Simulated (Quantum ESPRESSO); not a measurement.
AgAu under changes of volume

One of the cells (17.408 Å³/atom); the others are scaled copies at fixed shape and fractional positions:

```
Au Ag
1.0
     1.45759    0.84154    4.73064
    -1.45759    0.84154    4.73064
     0.00000   -1.68308    4.73064
Au Ag
1 1
Direct
  0.50000 0.50000 0.50000
  0.00000 0.00000 0.00000
```

The cell comes from a database or a generator and needn't be the stable form of this composition.

```yaml
Program: Quantum ESPRESSO 7.5
Functional: LDA
Potentials_or_basis: GBRV 1.5 LDA
Cutoff: 762 eV
Density_cutoff: 6095 eV
k_mesh: 11 × 11 × 11
Occupations: fermi-dirac, width 0.05 eV
Spin: no spin polarisation
```

| volume (Å³/atom) | energy over the lowest point (meV/atom) | pressure (GPa) |
| --- | --- | --- |
| 16.364 | 0.00 | -1.2 |
| 16.712 | 5.53 | -4.4 |
| 17.060 | ? | ? |
| 17.408 | 35.23 | -9.6 |
| 17.756 | 57.73 | -11.7 |
| 18.104 | 84.40 | -13.4 |
| 18.453 | 114.62 | -14.9 |

**Question.** What does the run at 17.060 Å³/atom give?

**Answer.** Energy over the lowest point 17.57 meV/atom; pressure -7.2 GPa.

Worked out: A Birch-Murnaghan fit of order 3 (a polynomial in V^(-2/3)) to the other rows has its minimum at 16.28 Å³/atom, just outside them, with B0 = V·E''(V) = 169 GPa and B' = 5.9 at fixed shape and positions, which overstates the stiffness. It gives 17.57 meV/atom at 17.060 Å³/atom, against the run's 17.57, and -dE/dV = -6.9 GPa, against -7.2.

Energies are extrapolated to zero smearing.

Time and hardware: 7 timed runs behind this (LDA single point; inputs of 2 atoms) needed 98 s to 1.9 min of wall time each (median 1.8 min), on 2 MPI ranks of Arm Neoverse V1. Launch command: `OMP_NUM_THREADS=1 mpirun -n 2 pw.x -nk 2 -in pw.in > pw.out`. The hosts were shared, so the times are rough.
